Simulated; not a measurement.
# Te2Pd: the effect of functional

The system is Te2Pd.

```
Te Pd
1.0
     4.02800    0.00000    0.00000
    -2.01400    3.48835    0.00000
     0.00000    0.00000    5.11800
Te Pd
2 1
Cartesian
  0.0000 2.3256 1.2795
  2.0140 1.1628 3.8385
  0.0000 0.0000 0.0000
```

Alike in all runs:

- Program: an electronic-structure code
- Task: band structure
- Potentials or basis: built-in PAW
- Cutoff: 420 eV (not typed: the program's choice for these potentials)
- k mesh: 8 × 8 × 5
- Occupations: fermi-dirac, width 0.05 eV
- Spin: no spin polarisation

```tsv
functional	pressure (GPa)	largest force (eV/Å)
LDA	0.9	0.61
PBE	7.5	1.00
PBEsol	3.1	0.77
RPBE	?	?
```

Problem. What does the run with functional RPBE give?

Solution. Pressure 9.7 GPa; largest force 1.09 eV/Å.

Caveats: the PAW data sets come from PBE, with cores solved anew for the run's functional, which leaves a small shift of forces and pressure (some runs); forces of over 1 eV/Å show positions far from the minimum, so gaps and moduli don't describe the material at rest (some runs).

Wall time of the runs with 3 atoms in the input: PBE band structure, 5 s; RPBE band structure, 5.1 s; LDA band structure, 5.4 s; PBEsol band structure, 7.4 s. They ran on 2 threads of Arm Neoverse V2. The times give a sense of scale, and aren't a controlled comparison. The hosts were shared, so the times are rough. The program was a development build.
